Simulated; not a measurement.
# BaO2 (I4/mmm): settings compared

Aim: see how the results for BaO2 move with the level of theory and the settings. Levels: HSE06 form with a typed share of exact exchange, HSE06. Tasks: single point.

Everything below comes from runs of the program. Logs are shortened: lines on timing, memory, paths and dates and some standing lists are left out, and cuts for length are marked.

**1. The crystal as given**

It takes space group I4/mmm (No. 139, tetragonal). The conventional cell has a = 3.802 Å, b = 3.802 Å, c = 6.779 Å, α = 90.00°, β = 90.00°, γ = 90.00°. Ba (site symmetry 4/mmm) is surrounded by 10 O at 2.65 to 2.79 Å. O (site symmetry 4mm) is surrounded by 1 O at 1.48 Å.

**2. Single point, HSE06 form with a typed share of exact exchange**

The input, input.yaml:

```yaml
crystal:
  lattice:
    - [-1.9008, 1.9008, 3.3893]
    - [1.9008, -1.9008, 3.3893]
    - [1.9008, 1.9008, -3.3893]
  atoms:
    - { symbol: Ba, position: [0.0, 0.0, 0.0] }
    - { symbol: O, position: [0.6093, 0.6093, 0.0] }
    - { symbol: O, position: [0.3907, 0.3907, 0.0] }
hamiltonian:
  xc:
    exchange: pbe
    correlation: pbe
    exx: { coeff: 0.15, omega: 0.2078699 }
  pseudopotentials: { kind: paw }
kpoints:
  mp_grid: { grid: [6, 6, 6] }
scf:
  occupations: { method: fermi_dirac, width: 0.05 }
output:
  forces: true
  stress: true
  eigenvalues: true
  write_density: true
  write_potential: true
  elf: true
  volumetric_format: npy
```

Potentials or basis: built-in PAW.

On the command line:

```console
dft run input.yaml --threads 2 --pin off --max-ram 5632MiB --backend cpu --events-out ev --progress --plain --runs-dir out
```

Log:

```text
Warning: output.stress: scf.convergence.dr2_threshold = 1e-7 eV (the SCF's general default) is looser than the 3e-10 eV advised for a printed stress (1e-10 eV for each atom of the cell: 3). What an SCF threshold leaves in a stress goes as its square root, and in the free energy as the threshold itself, and one threshold admits the most on a small cell: of the crystals measured, under no hybrid functional and no lock of the moments, on runs that ended without the residual-converged pass, on stresses that held no estimate of that error, the worst erred by over 100 MPa in a component at 1e-7 eV an atom and by under 5 at 1e-10. Set scf.convergence.dr2_threshold to 3e-10 eV or tighter. The threshold is an SCF's pass mark: one that does not reach it within its budget of iterations ends unconverged, or closes short of it on a stop that the run arms, and scf.convergence.dr2_threshold's page says what that costs each kind of run
Warning: output.stress: scf.exx.energy_threshold = 1e-6 eV is looser than the 3e-8 eV advised for a stress under a hybrid functional (1e-8 eV for each atom of the cell: 3). Every SCF of the exchange loop can meet its threshold on dr2 while the loop round them stops early: no threshold on dr2 bounds what that leaves in the stress. Set scf.exx.energy_threshold to 3e-8 eV or tighter. The threshold is the loop's pass mark: a loop that does not reach it within its budget of cycles ends unconverged, and scf.exx.energy_threshold's page has the law
Warning: RAYON_NUM_THREADS=2 ignored (pool sized by the plan → 2); use --threads N
Engine: dft, aarch64-unknown-linux-gnu
Pseudopotentials: kind: paw
Pseudopotential: Ba, paw, valence charge 10, recommended cutoff 420 eV (normal), Ba.paw
Pseudopotential: O, paw, valence charge 6, recommended cutoff 420 eV (normal), O.paw
Functional definition: unnamed
  parameter a_1 = 0.15
  parameter omega_1 = 0.2078699/angstrom
  exchange = pbe_x + (-a_1)*pbe_x_sr(omega_1) + a_1*exact_x_sr(omega_1)
  correlation = pbe_c
Crystal: 3 atoms, lattice volume = 48.983 Å³
Basis set: ecut = 420 eV, 959 PW (Γ), exchange–correlation on 60×60×60 points (8 copies of the dense FFT grid, shifted against one another)
Bands: 15, of which v1, the nominal top of the filled ones, is band 11 counted from 1 (10 counted from 0)
Symmetry: 16 space group operations
Space group: I4/mmm (ITA 139), of the structure as read, at distance tolerance 3.7e-5 Å
k-points: 30 of 216
Non-local potential: Ba, projectors of the file, l = 0: 3, l = 1: 2, l = 2: 2, l = 3: 2
Non-local potential: O, projectors of the file, l = 0: 2, l = 1: 2, l = 2: 1
PAW form: soft (Blöchl's): semilocal exchange-correlation on the pseudo side does not see the compensation charge
PAW frozen core: Ba, regenerated for the run's functional, and the local potential with it (the file was generated under x = pbe(κ = 0.804, μ = 0.2195149727645171), c = pbe(β = 0.06672455060314922))
PAW frozen core: O, regenerated for the run's functional, and the local potential with it (the file was generated under x = pbe(κ = 0.804, μ = 0.2195149727645171), c = pbe(β = 0.06672455060314922))
PAW one-centre angular grid: Ba, 194 points (default); XC on 64 Gauss nodes
PAW one-centre angular grid: O, 110 points (default); XC on 96 Gauss nodes
Initial density: superposition of atomic densities (neutral atoms: chi_scale 0, normalization atom), corrected by the library's trained network
Initial wavefunctions: pseudopotential atomic-orbital guess
Functional: x = pbe(κ = 0.804, μ = 0.2195149727645171), c = pbe(β = 0.06672455060314922), warm-up for x = pbe(κ = 0.804, μ = 0.2195149727645171) + 0.15 (exact − pbe) at short range (hse, ω = 0.2078699 Å⁻¹), c = pbe(β = 0.06672455060314922)
SCF iter   1: F=—  HF=-7085.104137 eV  |F-HF|=—  |Δ(HF+E_count)|=         —  Δρ=2.93e-3  dr2=2.46e-3  ethr=1.77e-3  ⟨swp⟩=14.4  Hψ=2704  notcnv=0
preconditioner: auto → none  [insulator: Δε(μ)=2.246 eV  Ē_g=14.003 eV  σ=0.050 eV  W_gap=1.00  n_scr=14 (ndim 8)  ℏωp=23.7 eV  f_vac=0.009  D(μ)=0.00/eV (n_scr^D=0)]
SCF iter   2: F=-7085.106532 eV  HF=-7085.106020 eV  |F-HF|=5.12e-4  |Δ(HF+E_count)|=   1.88e-3  Δρ=1.23e-3  dr2=3.71e-4  ethr=1.12e-5  ⟨swp⟩=5.5  Hψ=1534  notcnv=0  defer=15
SCF 1 stopped early in 2 iterations: F = -7085.106532 eV  dr2 = 3.71e-4
Initial density: handed on by an earlier stage of this run
Initial wavefunctions: those handed on with the density
Functional: x = pbe(κ = 0.804, μ = 0.2195149727645171) + 0.15 (exact − pbe) at short range (hse, ω = 0.2078699 Å⁻¹), c = pbe(β = 0.06672455060314922)
Exchange kernel: α = 0.1500, screened, ω = 0.2079 Å⁻¹, Wigner–Seitz truncation, v(0) = 1046.6634 eV·Å³, q-mesh 6×6×6, nearest image of the exchange supercell L = 22.81 Å, pair-density grid 18×18×18, without the augmentation charges, whose exchange is taken in its separable form by FFT convolution over the k-point mesh (sized by the pseudopotential files, 24×24×24 at the most), smooth part of the exact exchange by density-matrix convolution
Frozen-core exchange: fock
SCF iter   1: F=—  HF=-7087.663715 eV  |F-HF|=—  |Δ(HF+E_count)|=         —  Δρ=4.99e-3  dr2=1.33e-2  ethr=1.69e-5  ⟨swp⟩=8.9  Hψ=2227  notcnv=0
preconditioner: auto → none  [insulator: Δε(μ)=3.283 eV  Ē_g=15.389 eV  σ=0.050 eV  W_gap=1.00  n_scr=14 (ndim 8)  ℏωp=23.7 eV  f_vac=0.005  D(μ)=0.00/eV (n_scr^D=0)]
SCF iter   2: F=—  HF=-7087.660046 eV  |F-HF|=—  |Δ(HF+E_count)|=   3.67e-3  Δρ=3.41e-3  dr2=2.34e-3  ethr=1.69e-5  ⟨swp⟩=4.3  Hψ=1444  notcnv=0
SCF iter   3: F=—  HF=-7087.661493 eV  |F-HF|=—  |Δ(HF+E_count)|=   1.45e-3  Δρ=1.34e-3  dr2=5.93e-4  ethr=1.01e-5  ⟨swp⟩=4.1  Hψ=1030  notcnv=0  defer=9
SCF iter   4: F=—  HF=-7087.661348 eV  |F-HF|=—  |Δ(HF+E_count)|=   1.45e-4  Δρ=4.58e-4  dr2=7.59e-5  ethr=2.65e-6  ⟨swp⟩=2.7  Hψ=834  notcnv=0  defer=6
iter 5 solved again at ethr=2.48e-8 eV; its pass at ethr=3.00e-7 eV (dr2=5.46e-6 eV) is discarded
SCF iter   5: F=—  HF=-7087.661349 eV  |F-HF|=—  |Δ(HF+E_count)|=   7.21e-7  Δρ=9.75e-5  dr2=1.08e-5  ethr=2.48e-8  ⟨swp⟩=4.6  Hψ=2253  notcnv=0  defer=9
SCF iter   6: F=—  HF=-7087.661417 eV  |F-HF|=—  |Δ(HF+E_count)|=   6.84e-5  Δρ=2.03e-4  dr2=1.66e-5  ethr=2.48e-8  ⟨swp⟩=5.3  Hψ=1339  notcnv=0  defer=3
SCF iter   7: F=—  HF=-7087.661413 eV  |F-HF|=—  |Δ(HF+E_count)|=   4.25e-6  Δρ=6.63e-5  dr2=2.64e-6  ethr=2.48e-8  ⟨swp⟩=3.4  Hψ=990  notcnv=0  defer=3
SCF iter   8: F=-7087.661411 eV  HF=-7087.661412 eV  |F-HF|=7.29e-7  |Δ(HF+E_count)|=   7.37e-7  Δρ=4.38e-6  dr2=9.92e-8  ethr=1.16e-8  ⟨swp⟩=3.9  Hψ=1012  notcnv=0  defer=1
SCF 2 converged in 8 iterations: F = -7087.661411 eV  dr2 = 9.92e-8
  Residual-converged pass: ⟨swp⟩=3.9  Hψ=1422  notcnv=0  max |occ|·‖R‖ = 6.3e-6 eV (tolerance 6.7e-6 eV)  dr2=9.60e-8  dr2_onsite=7.18e-10  max |Δocc| = 1.2e-21
hybrid outer 1: dexx = +2.129e-3 eV, tail = 3.67e-6 eV
Exchange kernel: α = 0.1500, screened, ω = 0.2079 Å⁻¹, Wigner–Seitz truncation, v(0) = 1046.6634 eV·Å³, q-mesh 6×6×6, nearest image of the exchange supercell L = 22.81 Å, pair-density grid 18×18×18, without the augmentation charges, whose exchange is taken in its separable form by FFT convolution over the k-point mesh (sized by the pseudopotential files, 24×24×24 at the most), smooth part of the exact exchange by density-matrix convolution
Frozen-core exchange: fock
SCF iter   1: F=—  HF=-7087.661399 eV  |F-HF|=—  |Δ(HF+E_count)|=         —  Δρ=1.77e-5  dr2=5.08e-8  ethr=8.34e-8  ⟨swp⟩=7.9  Hψ=1329  notcnv=0
preconditioner: auto → none  [insulator: Δε(μ)=3.181 eV  Ē_g=15.356 eV  σ=0.050 eV  W_gap=1.00  n_scr=14 (ndim 8)  ℏωp=23.7 eV  f_vac=0.005  D(μ)=0.00/eV (n_scr^D=0)]
SCF iter   2: F=—  HF=-7087.661399 eV  |F-HF|=—  |Δ(HF+E_count)|=   8.15e-8  Δρ=1.14e-5  dr2=2.75e-8  ethr=1.62e-10  ⟨swp⟩=5.2  Hψ=1503  notcnv=0
SCF iter   3: F=—  HF=-7087.661399 eV  |F-HF|=—  |Δ(HF+E_count)|=   2.53e-8  Δρ=6.35e-6  dr2=1.25e-8  ethr=1.16e-10  ⟨swp⟩=4.9  Hψ=1145  notcnv=0  defer=13
SCF iter   4: F=-7087.661399 eV  HF=-7087.661399 eV  |F-HF|=5.47e-10  |Δ(HF+E_count)|=   3.99e-9  Δρ=1.24e-6  dr2=6.85e-10  ethr=5.58e-11  ⟨swp⟩=4.0  Hψ=1111  notcnv=0  defer=11
SCF 3 converged in 4 iterations: F = -7087.661399 eV  dr2 = 6.85e-10
  Residual-converged pass: ⟨swp⟩=4.0  Hψ=1354  notcnv=0  max |occ|·‖R‖ = 5.4e-7 eV (tolerance 5.4e-7 eV)  dr2=9.24e-10  dr2_onsite=2.43e-11  max |Δocc| = 1.6e-23
hybrid outer 2: dexx = +2.934e-8 eV, tail = 1.85e-9 eV, Δε = 7.79e-4 eV (about 2.12e-5 eV left of the loop's levels), ΔF = 2.88e-3 eV/Å (tail 2.04e-4)
hybrid SCF converged: 2 outer / 12 inner (+2 warm-up), last move |dexx| = 2.93e-8 eV, tail = 1.85e-9 eV
Stability not checked: this state was not tested for a lower state beside it, because the functional holds exact exchange (a hybrid, or Hartree-Fock), whose exchange loop this test does not read (fock_operator; see scf.lower_state_search)
Free energy (F): -7087.661399 eV
Frozen-core exchange: fock
Harris-Foulkes:  -7087.661399 eV  (|F-HF|=5.47e-10)
Internal energy: -7087.661399 eV  (E = F + TS)
E sigma→0 (E₀):  -7087.661399 eV
Fermi energy:    9.728739 eV
--- Per-component energies (eV) ---
  E_band       = -47.540821
  E_kinetic    = 520.215028
  E_local      = -955.560784  (includes V_loc(G=0)·N_el)
  E_nonlocal   = 151.911641
  E_hartree    = 345.179417
  E_xc         = -279.838417
  E_vxc        = -286.713080  (∫ρ·V_xc dr)
  E_exx        = -34.354464  (= α·E_x^exact, valence–valence)
  E_paw        = -5546.445056  (= ΣΔE_a)
  E_vpaw       = -99.047496  (= ΣTr[D̂ρ^β])
  E_aug_tail   = 0.004779  (compensation charges beyond the density's cutoff)
  E_ewald      = -1288.653188
  E_core_change = -0.120358  (= ΣΔE_core)
  E_smearing   = -0.000000  (= −TS)
  E_closure    = 0.000004  (closes the sum)
  Σ components = -7087.661399   (vs F -7087.661399, Δ=0.00e0)
--- Forces (eV/Å), atoms counted from 1 ---
  atom   1  Ba    -0.00000000     0.00000000    -0.00000000
  atom   2  O     -0.00000000     0.00000000    -0.38147773
  atom   3  O      0.00000000     0.00000000     0.38147773
  max |Σ_I F_I| component: 2.22e-16 eV/Å
--- Stress (GPa, compression-positive) ---
        1.406269       0.000000       0.000000
        0.000000       1.406269      -0.000000
        0.000000      -0.000000       0.897950
  P = ⅓ Tr σ = 1.2368 GPa (12.368 kbar)
--- Band table (eV; the first three rows and the last of 30) ---
  k-point 0: bands = ["-18.8962", "-13.4548", "-7.0194", "-2.9361", "-2.9361", "-2.9273", "1.8925", "4.4388", "4.4388", "6.9054", "6.9054", "12.4822", "13.8467", "14.8131", "16.5346"]
  k-point 1: bands = ["-18.7751", "-13.6087", "-7.1052", "-3.1965", "-2.9117", "-2.8037", "2.0251", "3.5507", "4.5095", "6.5976", "7.4103", "13.6778", "14.7172", "14.9864", "15.9528"]
  k-point 2: bands = ["-18.5534", "-13.7593", "-7.3086", "-3.6763", "-3.5929", "-2.7407", "2.3377", "3.8872", "4.7241", "6.0486", "7.9178", "14.5397", "15.5948", "15.9441", "16.2500"]
  k-point 29: bands = ["-18.6733", "-13.6059", "-8.1668", "-3.2350", "-3.2350", "-2.2235", "2.9108", "4.4807", "4.4807", "8.0944", "8.0944", "11.2750", "13.8829", "15.1846", "17.2890"]
```

It took 28 s on 2 threads of Arm Neoverse V2, shared host; peak memory 1.6 GiB.

Results:

| Property | Result |
| --- | --- |
| Free energy | -7087.6614 eV |
| Pressure | 1.2 GPa |
| Largest force | 0.381 eV/Å |
| Band gap on the k mesh | 3.18 eV, direct |

Forces on the atoms (eV/Å):
```
Ba   0.000  0.000  0.000
O    0.000  0.000 -0.381
O    0.000  0.000  0.381
```

Caveat: the pressure holds a Pulay correction of +0.4 GPa for the finite cutoff; spin-orbit coupling is left out, which moves the levels of the heavy elements; the PAW data sets come from PBE, with cores solved anew for the run's functional, which leaves a small shift of forces and pressure; the thresholds are loose for stress. A k mesh can miss the band edges.

**3. Single point, HSE06**

Changes to input.yaml since step 2:

```diff
@@ -13,3 +13,3 @@
     correlation: pbe
-    exx: { coeff: 0.15, omega: 0.2078699 }
+    exx: { coeff: 0.25, omega: 0.2078699 }
   pseudopotentials: { kind: paw }
@@ -23,5 +23 @@
   eigenvalues: true
-  write_density: true
-  write_potential: true
-  elf: true
-  volumetric_format: npy
```

Potentials or basis: built-in PAW.

On the command line:

```console
dft run input.yaml --threads 2 --pin off --max-ram 5632MiB --backend cpu --events-out ev --progress --plain --runs-dir out
```

Run time: 30 s. Hardware: 2 threads of Arm Neoverse V2, shared host; peak memory 1.6 GiB.

It converged, with:

```
Free energy            : -7089.4023 eV
Pressure               : 0.1 GPa
Largest force          : 0.678 eV/Å
Band gap on the k mesh : 3.81 eV, direct
```

Forces in eV/Å, atoms in the order of the input:
```
Ba   0.000  0.000  0.000
O    0.000  0.000 -0.678
O    0.000  0.000  0.678
```

Stress tensor (GPa, compression positive):
```
 0.69  0.00  0.00
 0.00  0.69  0.00
 0.00  0.00 -0.94
```

Levels at points of the mesh, in eV from the valence-band top:
```
              k point  band 8  band 9  band 10  band 11  band 12  band 13  band 14  band 15
   (0.00, 0.00, 0.00)   -3.74   -3.74    -1.20    -1.20     5.05     6.43     7.78     9.17
  (0.00, 0.00, -0.50)   -3.33   -3.30    -2.31    -0.24     7.40     8.13     8.48     9.88
  (0.00, -0.50, 0.00)   -4.88   -4.66    -0.50    -0.41     5.19     6.85     7.91     9.05
(-0.50, -0.50, -0.50)   -3.69   -3.69     0.00     0.00     3.81     6.75     7.80     9.94
```

Caveat: the pressure holds a Pulay correction of +0.4 GPa for the finite cutoff; spin-orbit coupling is left out, which moves the levels of the heavy elements; the PAW data sets come from PBE, with cores solved anew for the run's functional, which leaves a small shift of forces and pressure; the thresholds are loose for stress. A k mesh can miss the band edges.

**4. Single point, HSE06 form with a typed share of exact exchange**

Changes to input.yaml since step 3:

```diff
@@ -13,3 +13,3 @@
     correlation: pbe
-    exx: { coeff: 0.25, omega: 0.2078699 }
+    exx: { coeff: 0.35, omega: 0.2078699 }
   pseudopotentials: { kind: paw }
```

On the command line:

```console
dft run input.yaml --threads 2 --pin off --max-ram 5632MiB --backend cpu --events-out ev --progress --plain --runs-dir out
```

Wall time 30 s (2 threads of Arm Neoverse V2, shared host); peak memory 1.6 GiB.

Results (log left out):

```
Free energy            : -7091.1704 eV
Pressure               : -0.9 GPa
Largest force          : 0.969 eV/Å
Band gap on the k mesh : 4.46 eV, direct
```

Forces on the atoms (eV/Å):
```
Ba   0.000  0.000  0.000
O    0.000  0.000 -0.969
O    0.000  0.000  0.969
```

Stress tensor (GPa, compression positive):
```
-0.01  0.00  0.00
 0.00 -0.01  0.00
 0.00  0.00 -2.75
```

Levels at points of the mesh, in eV from the valence-band top:
| k point | band 8 | band 9 | band 10 | band 11 | band 12 | band 13 | band 14 | band 15 |
| --- | --- | --- | --- | --- | --- | --- | --- | --- |
| (0.00, 0.00, 0.00) | -3.82 | -3.82 | -1.22 | -1.22 | 5.73 | 7.12 | 8.86 | 9.91 |
| (0.00, 0.00, -0.50) | -3.38 | -3.36 | -2.32 | -0.24 | 8.44 | 8.83 | 9.23 | 10.64 |
| (0.00, -0.50, 0.00) | -4.99 | -4.54 | -0.50 | -0.41 | 5.98 | 7.60 | 8.67 | 9.79 |
| (-0.50, -0.50, -0.50) | -3.75 | -3.75 | 0.00 | 0.00 | 4.46 | 7.70 | 8.53 | 10.71 |

Caveat: the pressure holds a Pulay correction of +0.3 GPa for the finite cutoff; spin-orbit coupling is left out, which moves the levels of the heavy elements; the PAW data sets come from PBE, with cores solved anew for the run's functional, which leaves a small shift of forces and pressure; the thresholds are loose for stress.

**5. Overview**

| level | share of exact exchange | gap on the mesh (eV) | pressure (GPa) | largest force (eV/Å) |
| --- | --- | --- | --- | --- |
| HSE06 form with a typed share of exact exchange | 0.15 | 3.18 | 1.2 | 0.38 |
| HSE06 | 0.25 | 3.81 | 0.1 | 0.68 |
| HSE06 form with a typed share of exact exchange | 0.35 | 4.46 | -0.9 | 0.97 |

Alike in all rows: task single point; potentials or basis built-in PAW; no spin polarisation; cell as given; k mesh 6 × 6 × 6; cutoff (eV) 420; smearing fermi-dirac 0.05 eV.

On the cell as given the gap runs from 3.18 eV (HSE06 form with a typed share of exact exchange) to 4.46 eV (HSE06 form with a typed share of exact exchange). The pressure there spans -0.9 GPa (HSE06 form with a typed share of exact exchange) to 1.2 GPa (HSE06 form with a typed share of exact exchange); a positive pressure means that this level wants a larger cell, a negative one a smaller.

Caveats: spin-orbit coupling is left out, which moves the levels of the heavy elements; the PAW data sets come from PBE, with cores solved anew for the run's functional, which leaves a small shift of forces and pressure; the thresholds are loose for stress.

Absolute energies hang on the potentials; compare differences alone.
